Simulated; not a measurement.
**Ta₂N: competing structures**

These are results of DFT PBE, scalar-relativistic, plane waves, PAW, not measurements. Settings: cutoff 420 eV, Γ-centred meshes no coarser than 0.19 Å⁻¹ for metals and 0.3 Å⁻¹ for insulators (2π included), Gaussian smearing.

All energies are static (0 K, no zero-point motion). The comparison covers the computed candidates alone. For metals, differences of a few meV/atom aren't resolved. Spin–orbit coupling is left out. No run is spin-polarised.

| # | started from | space group | atoms | V (Å³/atom) | ΔE (meV/atom) | gap on mesh (eV) |
| --- | --- | --- | --- | --- | --- | --- |
| 1 | database cell | P-31m (No. 162) | 9 | 13.5 | 0 | 0.00 |
| 2 | marcasite type | Pnnm (No. 58) | 6 | 13.4 | 32 | 0.00 |
| 3 | database cell | P-3m1 (No. 164) | 3 | 13.6 | 113 | 0.00 |
| 4 | sites of a reported Th2Ag cell, changed | I4/mcm (No. 140) | 6 | 13.0 | 650 | 0.00 |
| 5 | cuprite type | Pn-3m (No. 224) | 6 | 16.3 | 728 | 0.00 |
| 6 | sites of a reported Ti2Pd cell | I4/mmm (No. 139) | 3 | 13.2 | 767 | 0.00 |

The lowest structure: Space group P-31m (No. 162), trigonal, a = 5.314 Å, c = 4.955 Å. Around Ta lie 3 N at 2.15–2.17 Å; around N on Wyckoff site d (2 atoms of the primitive cell) lie 6 Ta at 2.17 Å; around N on Wyckoff site a (1 atom of the primitive cell) lie 6 Ta at 2.15 Å. Its energy against the elements is -0.91 eV/atom. The zero of energy is the lowest elemental structures computed at the same level (N₂ as a molecule); no fitted shifts are applied.

```xyz
9
Lattice="5.3141 0.0000 0.0000 -2.6571 4.6022 0.0000 0.0000 0.0000 4.9555" Properties=species:S:1:pos:R:3 pbc="T T T"
Ta    1.7720    3.0692    3.7315
Ta   -0.8851    1.5330    3.7315
Ta    1.7702    0.0000    3.7315
Ta    0.8851    1.5330    1.2239
Ta   -1.7720    3.0692    1.2239
Ta    3.5440    0.0000    1.2239
N     2.6571    1.5341    2.4777
N     0.0000    3.0681    2.4777
N     0.0000    0.0000    0.0000
```

The second: Space group Pnnm (No. 58), orthorhombic, a = 4.930 Å, b = 5.437 Å, c = 3.011 Å. Around Ta lie 3 N at 2.17 Å; N is coordinated by 6 Ta at 2.17 Å.

Cost: 12 of the runs behind this took 4 s to 6.6 min of wall time each (median 69 s), on 1 to 4 threads of Intel Xeon 6975P-C (Granite Rapids) or Intel Xeon Platinum 8259CL (Skylake/Cascade Lake), where recorded. Of these: PBE relaxation (2 atoms), 25 s on one thread; PBE cell relaxation (9 runs, 3 to 30 atoms), 17 s to 6.6 min each on 1 to 4 threads. This isn't a like-for-like benchmark. Some hosts were shared, and the program was a development build.
